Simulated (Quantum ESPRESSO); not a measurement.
The system is LaAs.

```
La As
1.0
     0.00000    3.07550    3.07550
     3.07550    0.00000    3.07550
     3.07550    3.07550    0.00000
La As
1 1
Cartesian
  3.0755 3.0755 3.0755
  0.0000 0.0000 0.0000
```

* Program: Quantum ESPRESSO 7.5
* Task: single point
* Functional: PBE
* Potentials or basis: SSSP 1.3 efficiency PBE
* Cutoff: 748 eV
* Density cutoff: 5987 eV
* k mesh: 8 × 8 × 8
* Occupations: fermi-dirac, width 0.05 eV
* Spin: no spin polarisation

On this cell: pressure 1.6 GPa; largest force zero by symmetry; band gap on the k mesh none (metal or under the smearing width).

The same run follows on a disturbed copy (atoms moved at random, drawn with an rms of 0.05 Å):

```
CELL_PARAMETERS angstrom
0.00000 3.07550 3.07550
3.07550 0.00000 3.07550
3.07550 3.07550 0.00000
ATOMIC_POSITIONS crystal
La 0.49137 0.49363 0.50858
As 0.00824 0.99519 0.00757
```

Question: What does the disturbed cell give?

Answer: The energy (extrapolated to zero smearing) moves by +3.8 meV/atom; pressure 1.6 GPa; largest force 0.215 eV/Å; band gap on the k mesh none (metal or under the smearing width).

Forces in eV/Å, atoms in the order of the input:
```
La   0.005  0.140  0.163
As  -0.005 -0.140 -0.163
```

Stress tensor (GPa, compression positive):
```
 1.50  0.00  0.00
 0.00  1.69 -0.08
 0.00 -0.08  1.76
```

Run times: of two timed runs behind this (PBE single point; inputs of 2 atoms), the shorter took 78 s of wall time and the longer 4.4 min, on one thread of Intel Xeon Platinum 8559C (Emerald Rapids). Launch command of the longer: `OMP_NUM_THREADS=1 pw.x -in pw.in > pw.out`. The hosts were shared with other jobs, which can slow a run.
